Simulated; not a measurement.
# CaGe2Pd2 (I4/mmm): a series of runs, part 3 of 3

The steps go on from the part before.

**6. Relaxation of cell and atoms, PBEsol, target pressure 20 GPa, at which the enthalpy is minimised**

Contents of input.yaml:

```yaml
crystal:
  lattice:
    - [-2.1545804327, 2.1545804327, 5.0560525547]
    - [2.1545804327, -2.1545804327, 5.0560525547]
    - [2.1545804327, 2.1545804327, -5.0560525547]
  atoms:
    - { symbol: Pd, position: [0.25, 0.75, 0.5] }
    - { symbol: Pd, position: [0.75, 0.25, 0.5] }
    - { symbol: Ge, position: [0.6237858, 0.6237858, 0.0] }
    - { symbol: Ge, position: [0.3762142, 0.3762142, 0.0] }
    - { symbol: Ca, position: [0.0, 0.0, 0.0] }
hamiltonian:
  xc: pbesol
  pseudopotentials: { kind: paw }
kpoints:
  mp_grid: { grid: [9, 9, 9] }
scf:
  occupations: { method: fermi_dirac, width: 0.05 }
output:
  forces: true
  stress: true
  eigenvalues: true
relax:
  f_tol: 0.01
  max_steps: 40
  cell: { stress_tol: 0.05, p_target: 20.0 }
```

Potentials or basis: built-in PAW.

The run is started by

```console
> dft run input.yaml --threads 2 --pin off --max-ram 5632MiB --backend cpu --events-out ev --progress --plain --runs-dir out
```

The log of the run:

```text
Warning: RAYON_NUM_THREADS=2 ignored (pool sized by the plan → 2); use --threads N
Engine: dft, x86_64-unknown-linux-gnu
Pseudopotentials: kind: paw
Pseudopotential: Pd, paw, valence charge 18, recommended cutoff 420 eV (normal), Pd.paw
Pseudopotential: Ge, paw, valence charge 14, recommended cutoff 420 eV (normal), Ge.paw
Pseudopotential: Ca, paw, valence charge 10, recommended cutoff 420 eV (normal), Ca.paw
Functional definition: PBEsol
  exchange = pbesol_x
  correlation = pbesol_c
Crystal: 5 atoms, lattice volume = 93.885 Å³
Basis set: ecut = 420 eV, 1825 PW (Γ), exchange–correlation on 80×80×80 points (8 copies of the dense FFT grid, shifted against one another)
Bands: 45, of which v1, the nominal top of the filled ones, is band 37 counted from 1 (36 counted from 0)
Symmetry: 16 space group operations
Space group: I4/mmm (ITA 139), of the structure as read, at distance tolerance 4.5e-5 Å
k-points: 75 of 729
Non-local potential: Pd, projectors of the file, l = 0: 2, l = 1: 2, l = 2: 2, l = 3: 1
Non-local potential: Ge, projectors of the file, l = 0: 2, l = 1: 2, l = 2: 3, l = 3: 1
Non-local potential: Ca, projectors of the file, l = 0: 3, l = 1: 2, l = 2: 2
PAW form: soft (Blöchl's): semilocal exchange-correlation on the pseudo side does not see the compensation charge
PAW frozen core: Pd, regenerated for the run's functional, and the local potential with it (the file was generated under x = pbe(κ = 0.804, μ = 0.2195149727645171), c = pbe(β = 0.06672455060314922))
PAW frozen core: Ge, regenerated for the run's functional, and the local potential with it (the file was generated under x = pbe(κ = 0.804, μ = 0.2195149727645171), c = pbe(β = 0.06672455060314922))
PAW frozen core: Ca, regenerated for the run's functional, and the local potential with it (the file was generated under x = pbe(κ = 0.804, μ = 0.2195149727645171), c = pbe(β = 0.06672455060314922))
PAW one-centre angular grid: Pd, 590 points (default); XC on 64 Gauss nodes
PAW one-centre angular grid: Ge, 590 points (default); XC on 64 Gauss nodes
PAW one-centre angular grid: Ca, 110 points (default); XC on 64 Gauss nodes
Initial density: superposition of atomic densities (neutral atoms: chi_scale 0, normalization atom), corrected by the library's trained network
Initial wavefunctions: pseudopotential atomic-orbital guess
Functional: x = pbesol(κ = 0.804, μ = 0.12345679012345678), c = pbesol(β = 0.046)
SCF iter   1: F=—  HF=-24117.761016 eV  |F-HF|=—  |Δ(HF+E_count)|=         —  Δρ=6.33e-3  dr2=3.93e-2  ethr=1.77e-3  ⟨swp⟩=7.1  Hψ=13660  notcnv=0  defer=13
preconditioner: auto → Kerker (q_TF=auto, 2.622 Å⁻¹)  [metal: Δε(μ)=0.025 eV  Ē_g=16.488 eV  σ=0.050 eV  W_gap=0.12  n_scr=32 (ndim 8)  ℏωp=28.7 eV  f_vac=0.000  D(μ)=3.03/eV (n_scr^D=30)]
SCF iter   2: F=—  HF=-24117.753755 eV  |F-HF|=—  |Δ(HF+E_count)|=   7.26e-3  Δρ=2.62e-3  dr2=8.65e-3  ethr=5.31e-5  ⟨swp⟩=2.4  Hψ=5938  notcnv=0  defer=130
SCF iter   3: F=—  HF=-24117.752334 eV  |F-HF|=—  |Δ(HF+E_count)|=   1.42e-3  Δρ=6.38e-4  dr2=4.44e-4  ethr=1.17e-5  ⟨swp⟩=2.0  Hψ=4060  notcnv=0  defer=130
SCF iter   4: F=—  HF=-24117.752271 eV  |F-HF|=—  |Δ(HF+E_count)|=   6.26e-5  Δρ=2.66e-4  dr2=1.49e-4  ethr=5.99e-7  ⟨swp⟩=2.7  Hψ=6150  notcnv=0  defer=130
SCF iter   5: F=—  HF=-24117.752246 eV  |F-HF|=—  |Δ(HF+E_count)|=   2.55e-5  Δρ=1.10e-4  dr2=3.06e-5  ethr=2.02e-7  ⟨swp⟩=2.0  Hψ=4569  notcnv=0  defer=130
SCF iter   6: F=—  HF=-24117.752232 eV  |F-HF|=—  |Δ(HF+E_count)|=   1.42e-5  Δρ=4.47e-5  dr2=2.21e-6  ethr=4.14e-8  ⟨swp⟩=2.0  Hψ=4366  notcnv=0  defer=130
SCF iter   7: F=—  HF=-24117.752231 eV  |F-HF|=—  |Δ(HF+E_count)|=   6.62e-7  Δρ=1.35e-5  dr2=4.11e-7  ethr=2.99e-9  ⟨swp⟩=2.0  Hψ=5325  notcnv=0  defer=130
SCF iter   8: F=-24117.752231 eV  HF=-24117.752231 eV  |F-HF|=3.53e-8  |Δ(HF+E_count)|=   9.24e-8  Δρ=4.16e-6  dr2=4.58e-8  ethr=1.35e-10  ⟨swp⟩=8.3  Hψ=13408  notcnv=0
SCF 1 converged in 8 iterations: F = -24117.752231 eV  dr2 = 4.58e-8
[... 64 lines left out ...]
basis re-selected at this cell: Δ(F+E_penalty+E_count) = +4.023e-3 eV, ΔP = +0.014 GPa vs the last step (what re-selecting the basis moved, of the pressure what is left beyond the Pulay correction that the steps carried, after the strain that the cell walked since its last selection, with what the two solves' SCF thresholds leave and, on support functions, any second-order correction that the steps lacked; it is no measure of the basis error at this ecutwfc). This SCF's stress stands 4.49e-2 GPa from its target on what of the cell is left free (relax.cell.stress_tol is 5.00e-2 GPa) and its largest allowed force component is 6.56e-4 eV/Å (relax.f_tol is 1.00e-2 eV/Å): within both
SCF converged after 7 iterations
Free energy (F): -24117.081456 eV
Harris-Foulkes:  -24117.081456 eV  (|F-HF|=1.09e-11)
Internal energy: -24117.060969 eV  (E = F + TS)
E sigma→0 (E₀):  -24117.071212 eV
Entropy (-TS):   -0.020487 eV (-4.097 meV/atom)
Fermi energy:    16.107046 eV
--- Per-component energies (eV) ---
  E_band       = -599.617678
  E_kinetic    = 1546.508189
  E_local      = -9506.493888  (includes V_loc(G=0)·N_el)
  E_nonlocal   = 1344.937563
  E_hartree    = 4052.090010
  E_xc         = -630.474536
  E_vxc        = -734.590057  (∫ρ·V_xc dr)
  E_paw        = -12166.858847  (= ΣΔE_a)
  E_vpaw       = -1354.160614  (= ΣTr[D̂ρ^β])
  E_aug_tail   = 0.001022  (compensation charges beyond the density's cutoff)
  E_ewald      = -8759.330197
  E_core_change = 2.559715  (= ΣΔE_core)
  E_smearing   = -0.020487  (= −TS)
  E_closure    = 0.000000  (closes the sum)
  Σ components = -24117.081456   (vs F -24117.081456, Δ=0.00e0)
--- Forces (eV/Å), atoms counted from 1 ---
  atom   1  Pd     0.00000000     0.00000000     0.00000000
  atom   2  Pd     0.00000000     0.00000000     0.00000000
  atom   3  Ge     0.00000000     0.00000000    -0.00065647
  atom   4  Ge     0.00000000     0.00000000     0.00065647
  atom   5  Ca     0.00000000     0.00000000     0.00000000
  max |Σ_I F_I| component: 8.33e-17 eV/Å
--- Stress (GPa, compression-positive) ---
       19.997865       0.000000       0.000000
        0.000000      19.997865       0.000000
        0.000000       0.000000      20.044942
  P = ⅓ Tr σ = 20.0136 GPa (200.136 kbar)
--- Band table (eV; the first three rows and the last of 75) ---
  k-point 0: bands = ["-69.2010", "-69.1723", "-35.0580", "-35.0580", "-34.9720", "-34.9353", "-34.8930", "-34.8930", "-24.0430", "-8.6933", "-8.5652", "-8.5652", "-8.4597", "-8.4476", "-8.4459", "-8.4205", "-8.4091", "-8.4091", "-8.3256", "-5.2214", "-5.2097", "-5.2097", "4.0473", "7.2388", "9.1934", "10.5403", "10.5710", "10.5710", "12.0688", "12.6711", "12.6711", "12.9726", "13.4486", "13.7141", "14.7911", "15.5332", "15.5332", "16.7884", "17.9628", "17.9628", "19.9691", "20.0684", "20.9553", "22.1625", "22.2160"]
  k-point 1: bands = ["-69.1993", "-69.1740", "-35.0605", "-35.0371", "-34.9697", "-34.9374", "-34.9150", "-34.8912", "-24.0417", "-8.6930", "-8.5657", "-8.5653", "-8.4594", "-8.4488", "-8.4448", "-8.4212", "-8.4102", "-8.4095", "-8.3245", "-5.2240", "-5.2195", "-5.2187", "4.2398", "7.2982", "9.4093", "10.3250", "10.7150", "10.7667", "11.7235", "12.5816", "12.9018", "13.1125", "13.3744", "13.5294", "13.8398", "15.4015", "15.8986", "16.1222", "17.0652", "18.9187", "20.1438", "20.6680", "21.1241", "21.8904", "21.9824"]
  k-point 2: bands = ["-69.1951", "-69.1782", "-35.0667", "-34.9837", "-34.9703", "-34.9641", "-34.9426", "-34.8865", "-24.0386", "-8.6920", "-8.5670", "-8.5669", "-8.4583", "-8.4501", "-8.4421", "-8.4234", "-8.4129", "-8.4103", "-8.3219", "-5.2548", "-5.2416", "-5.2138", "4.7113", "7.4382", "9.7237", "10.2200", "11.1118", "11.2274", "11.4388", "11.9153", "12.5984", "13.0354", "13.0916", "13.1183", "13.6548", "14.9756", "15.3263", "16.0495", "16.3249", "20.3070", "20.4635", "20.6525", "20.9406", "22.0439", "22.3943"]
  k-point 74: bands = ["-69.2002", "-69.1732", "-35.0534", "-35.0531", "-34.9710", "-34.9364", "-34.8984", "-34.8980", "-24.0417", "-8.6932", "-8.5644", "-8.5639", "-8.4671", "-8.4426", "-8.4380", "-8.4265", "-8.4110", "-8.4105", "-8.3243", "-5.2366", "-5.2223", "-5.2057", "4.9956", "5.8954", "9.5012", "10.5735", "10.6837", "10.7819", "11.3630", "12.1910", "12.3309", "12.6597", "13.6172", "14.2536", "14.4412", "15.5137", "16.4907", "18.0949", "19.1586", "19.9063", "19.9862", "20.0513", "20.2207", "20.8842", "21.8525"]
--- Relaxed structure (5 steps of the walk, 5 accepted, 1 SCFs on fresh bases) ---
  F+E_penalty+E_count = -24117.08145601 eV   max|allowed force component| = 6.565e-4 eV/Å   (the final SCF, on the basis selected at the relaxed cell)
  cell:  # Å, volume = 79.3116 Å³
    - [-1.9875046745761737, 1.9875046745761737, 5.0194981605203095]
    - [1.9875046745761737, -1.9875046745761737, 5.0194981605203095]
    - [1.9875046745761737, 1.9875046745761737, -5.0194981605203095]
  atoms:
    - { symbol: Pd, position: [0.24999999999999994, 0.7500000000000001, 0.5000000000000001] }
    - { symbol: Pd, position: [0.7500000000000001, 0.24999999999999994, 0.5000000000000001] }
    - { symbol: Ge, position: [0.6147953126360691, 0.6147953126360691, -3.966083367607171e-34] }
    - { symbol: Ge, position: [0.38520468736393104, 0.38520468736393104, -3.0181493218884053e-34] }
    - { symbol: Ca, position: [-1.3723935478987423e-19, -1.3723935478987455e-19, -3.704002916732053e-34] }
```

Wall time 29 s (2 threads of Intel Xeon 6975P-C (Granite Rapids), shared host); peak memory 0.59 GiB.

What came out:

```
Free energy                                            : -24117.0815 eV
Relaxed volume                                         : 15.86 Å³/atom
Relaxed cell                                           : a = 5.753 Å, b = 5.753 Å, c = 5.753 Å, α = 139.58°, β = 139.58°, γ = 58.49°
Space group after relaxing (to 0.05 Å)                 : I4/mmm (No. 139)
Energy change on relaxing (the enthalpy is what falls) : +134.2 meV/atom
Ionic steps                                            : 6
Pressure after relaxing                                : 20.0 GPa
Band gap on the k mesh                                 : none (metal or under the smearing width)
```

The path:
```tsv
step	energy change (eV)	largest force (eV/Å)	volume (Å³)
1	0.0000	0.1425	93.89
2	0.4725	0.5828	81.46
3	0.6923	0.2861	79.26
4	0.6867	0.0405	79.16
5	0.6668	0.0001	79.31
6	0.6708	0.0007	79.31
```

Final structure:
```
Pd Ge Ca
1.0
    -1.98750    1.98750    5.01950
     1.98750   -1.98750    5.01950
     1.98750    1.98750   -5.01950
Pd Ge Ca
2 2 1
Direct
  0.25000 0.75000 0.50000
  0.75000 0.25000 0.50000
  0.61480 0.61480 0.00000
  0.38520 0.38520 0.00000
  0.00000 0.00000 0.00000
```

Caveat: the volume moved by over 15 %; the plane-wave basis is chosen anew once the cell has moved, so the energies of steps on either side of that aren't comparable; the PAW data sets come from PBE, with cores solved anew for the run's functional, which leaves a small shift of forces and pressure.

**7. Relaxation of cell and atoms, PBEsol, target pressure 30 GPa, at which the enthalpy is minimised**

Edit input.yaml of step 6 so:

```diff
@@ -25,2 +25,2 @@
   max_steps: 40
-  cell: { stress_tol: 0.05, p_target: 20.0 }
+  cell: { stress_tol: 0.05, p_target: 30.0 }
```

Potentials or basis: built-in PAW.

The run is started by

```console
> dft run input.yaml --threads 2 --pin off --max-ram 5632MiB --backend cpu --events-out ev --progress --plain --runs-dir out
```

The log of the run:

```text
Warning: RAYON_NUM_THREADS=2 ignored (pool sized by the plan → 2); use --threads N
Engine: dft, x86_64-unknown-linux-gnu
Pseudopotentials: kind: paw
Pseudopotential: Pd, paw, valence charge 18, recommended cutoff 420 eV (normal), Pd.paw
Pseudopotential: Ge, paw, valence charge 14, recommended cutoff 420 eV (normal), Ge.paw
Pseudopotential: Ca, paw, valence charge 10, recommended cutoff 420 eV (normal), Ca.paw
Functional definition: PBEsol
  exchange = pbesol_x
  correlation = pbesol_c
Crystal: 5 atoms, lattice volume = 93.885 Å³
Basis set: ecut = 420 eV, 1825 PW (Γ), exchange–correlation on 80×80×80 points (8 copies of the dense FFT grid, shifted against one another)
Bands: 45, of which v1, the nominal top of the filled ones, is band 37 counted from 1 (36 counted from 0)
Symmetry: 16 space group operations
Space group: I4/mmm (ITA 139), of the structure as read, at distance tolerance 4.5e-5 Å
k-points: 75 of 729
Non-local potential: Pd, projectors of the file, l = 0: 2, l = 1: 2, l = 2: 2, l = 3: 1
Non-local potential: Ge, projectors of the file, l = 0: 2, l = 1: 2, l = 2: 3, l = 3: 1
Non-local potential: Ca, projectors of the file, l = 0: 3, l = 1: 2, l = 2: 2
PAW form: soft (Blöchl's): semilocal exchange-correlation on the pseudo side does not see the compensation charge
PAW frozen core: Pd, regenerated for the run's functional, and the local potential with it (the file was generated under x = pbe(κ = 0.804, μ = 0.2195149727645171), c = pbe(β = 0.06672455060314922))
PAW frozen core: Ge, regenerated for the run's functional, and the local potential with it (the file was generated under x = pbe(κ = 0.804, μ = 0.2195149727645171), c = pbe(β = 0.06672455060314922))
[... 113 lines left out ...]
  E_paw        = -12167.230296  (= ΣΔE_a)
  E_vpaw       = -1354.694103  (= ΣTr[D̂ρ^β])
  E_aug_tail   = 0.001219  (compensation charges beyond the density's cutoff)
  E_ewald      = -8916.487393
  E_core_change = 2.559715  (= ΣΔE_core)
  E_smearing   = -0.020505  (= −TS)
  E_closure    = -0.000000  (closes the sum)
  Σ components = -24116.485010   (vs F -24116.485010, Δ=0.00e0)
--- Forces (eV/Å), atoms counted from 1 ---
  atom   1  Pd     0.00000000     0.00000000     0.00000000
  atom   2  Pd     0.00000000     0.00000000     0.00000000
  atom   3  Ge     0.00000000    -0.00000000    -0.00447424
  atom   4  Ge     0.00000000    -0.00000000     0.00447424
  atom   5  Ca     0.00000000     0.00000000     0.00000000
  max |Σ_I F_I| component: 3.47e-17 eV/Å
--- Stress (GPa, compression-positive) ---
       29.984890      -0.000000       0.000000
       -0.000000      29.984890      -0.000000
        0.000000       0.000000      30.003151
  P = ⅓ Tr σ = 29.9910 GPa (299.910 kbar)
--- Band table (eV; the first three rows and the last of 75) ---
  k-point 0: bands = ["-68.3774", "-68.3374", "-34.2594", "-34.2594", "-34.1575", "-34.1088", "-34.0456", "-34.0456", "-22.8482", "-7.7941", "-7.6421", "-7.6421", "-7.5139", "-7.5023", "-7.4966", "-7.4699", "-7.4518", "-7.4518", "-7.3586", "-4.0658", "-4.0357", "-4.0357", "4.7176", "7.9793", "9.8078", "11.1554", "11.2960", "11.2960", "12.7842", "13.5824", "13.5824", "13.8201", "14.1883", "14.7210", "15.8804", "16.5871", "16.5871", "17.6744", "19.0055", "19.0055", "21.1766", "21.2012", "22.2010", "23.4749", "23.4749"]
  k-point 1: bands = ["-68.3751", "-68.3397", "-34.2627", "-34.2323", "-34.1546", "-34.1116", "-34.0742", "-34.0432", "-22.8463", "-7.7936", "-7.6427", "-7.6419", "-7.5133", "-7.5041", "-7.4952", "-7.4708", "-7.4530", "-7.4522", "-7.3570", "-4.0631", "-4.0560", "-4.0477", "4.9303", "8.0493", "10.0452", "11.0182", "11.4199", "11.4546", "12.4628", "13.4609", "13.7644", "13.9850", "14.1202", "14.5169", "14.8286", "16.4657", "17.0179", "17.0207", "18.0273", "19.9798", "21.3442", "21.7828", "22.3913", "23.2552", "23.2840"]
  k-point 2: bands = ["-68.3691", "-68.3456", "-34.2709", "-34.1632", "-34.1471", "-34.1462", "-34.1185", "-34.0370", "-22.8418", "-7.7921", "-7.6441", "-7.6431", "-7.5117", "-7.5063", "-7.4917", "-7.4737", "-7.4561", "-7.4532", "-7.3532", "-4.0985", "-4.0783", "-4.0549", "5.4432", "8.2111", "10.4198", "10.8801", "11.8935", "11.9366", "12.1791", "12.7700", "13.4065", "13.7727", "14.0004", "14.0602", "14.5109", "16.0269", "16.2291", "17.2028", "17.2326", "21.4429", "21.6973", "21.8693", "22.0951", "23.3001", "23.8330"]
  k-point 74: bands = ["-68.3762", "-68.3386", "-34.2535", "-34.2530", "-34.1562", "-34.1102", "-34.0526", "-34.0521", "-22.8464", "-7.7938", "-7.6398", "-7.6393", "-7.5230", "-7.4974", "-7.4868", "-7.4762", "-7.4554", "-7.4550", "-7.3572", "-4.0854", "-4.0531", "-4.0300", "5.6761", "6.6575", "10.1264", "11.2099", "11.3886", "11.4792", "12.0225", "13.0506", "13.2384", "13.5280", "14.6144", "15.2796", "15.4316", "16.5911", "17.2306", "19.0981", "20.2331", "21.0244", "21.0927", "21.1494", "21.4123", "22.3761", "23.1872"]
--- Relaxed structure (6 steps of the walk, 6 accepted, 1 SCFs on fresh bases) ---
  F+E_penalty+E_count = -24116.48501012 eV   max|allowed force component| = 4.474e-3 eV/Å   (the final SCF, on the basis selected at the relaxed cell)
  cell:  # Å, volume = 75.4534 Å³
    - [-1.9396346267944402, 1.9396346267944402, 5.013940578017098]
    - [1.9396346267944402, -1.9396346267944402, 5.013940578017098]
    - [1.9396346267944402, 1.9396346267944402, -5.013940578017098]
  atoms:
    - { symbol: Pd, position: [0.24999999999999992, 0.7500000000000001, 0.5000000000000001] }
    - { symbol: Pd, position: [0.7500000000000001, 0.24999999999999992, 0.5000000000000001] }
    - { symbol: Ge, position: [0.6122273700003876, 0.6122273700003876, 5.007108015265613e-35] }
    - { symbol: Ge, position: [0.3877726299996122, 0.3877726299996122, -3.372989081413241e-35] }
    - { symbol: Ca, position: [-6.861967739493707e-20, -6.861967739493747e-20, -3.7382216465434916e-34] }
```

It took 35 s on 2 threads of Intel Xeon 6975P-C (Granite Rapids), shared host; peak memory 0.59 GiB.

Results:

| Item | Value |
| --- | --- |
| Free energy | -24116.4850 eV |
| Relaxed volume | 15.09 Å³/atom |
| Relaxed cell | a = 5.715 Å, b = 5.715 Å, c = 5.715 Å, α = 140.32°, β = 140.32°, γ = 57.36° |
| Space group after relaxing (to 0.05 Å) | I4/mmm (No. 139) |
| Energy change on relaxing (the enthalpy is what falls) | +253.4 meV/atom |
| Ionic steps | 7 |
| Pressure after relaxing | 30.0 GPa |
| Largest force after relaxing | 0.004 eV/Å |
| Band gap on the k mesh | none (metal or under the smearing width) |

Forces in eV/Å, atoms in the order of the input:
```
Pd   0.000  0.000  0.000
Pd   0.000  0.000  0.000
Ge   0.000  0.000 -0.004
Ge   0.000  0.000  0.004
Ca   0.000  0.000  0.000
```

The path:
```tsv
step	energy change (eV)	largest force (eV/Å)	volume (Å³)
1	0.0000	0.1425	93.89
2	0.5118	0.6635	81.16
3	1.5570	0.4867	74.25
4	1.2593	0.2311	75.54
5	1.2660	0.0661	75.44
6	1.2622	0.0034	75.45
7	1.2672	0.0045	75.45
```

Final structure:
```
Pd Ge Ca
1.0
    -1.93963    1.93963    5.01394
     1.93963   -1.93963    5.01394
     1.93963    1.93963   -5.01394
Pd Ge Ca
2 2 1
Direct
  0.25000 0.75000 0.50000
  0.75000 0.25000 0.50000
  0.61223 0.61223 0.00000
  0.38777 0.38777 0.00000
  0.00000 0.00000 0.00000
```

Levels at points of the mesh, in eV from the Fermi level:
| k point | band 34 | band 35 | band 36 | band 37 | band 38 | band 39 | band 40 | band 41 |
| --- | --- | --- | --- | --- | --- | --- | --- | --- |
| (0.00, 0.00, 0.00) | -2.42 | -1.26 | -0.55 | -0.55 | 0.53 | 1.87 | 1.87 | 4.04 |

Caveat: the volume moved by over 15 %; the plane-wave basis is chosen anew once the cell has moved, so the energies of steps on either side of that aren't comparable; the PAW data sets come from PBE, with cores solved anew for the run's functional, which leaves a small shift of forces and pressure.

**8. The runs side by side**

| cell | target pressure (GPa) | gap on the mesh (eV) | pressure (GPa) | largest force (eV/Å) |
| --- | --- | --- | --- | --- |
| relaxed | 0 | none | 0.0 | - |
| relaxed to 2 GPa | 2 | none | 2.0 | 0.01 |
| relaxed to 5 GPa | 5 | none | 5.0 | - |
| relaxed to 10 GPa | 10 | none | 10.0 | 0.01 |
| relaxed to 20 GPa | 20 | none | 20.0 | - |
| relaxed to 30 GPa | 30 | none | 30.0 | - |

Alike in all rows: task relaxation of cell and atoms; level PBEsol; potentials or basis built-in PAW; no spin polarisation; k mesh 9 × 9 × 9; cutoff (eV) 420; smearing fermi-dirac 0.05 eV.

Caveats: the plane-wave basis is chosen anew once the cell has moved, so the energies of steps on either side of that aren't comparable; the PAW data sets come from PBE, with cores solved anew for the run's functional, which leaves a small shift of forces and pressure; the volume moved by over 15 % (some runs).

Total energies depend on the potentials used, so only differences within one code and one set of settings carry meaning.
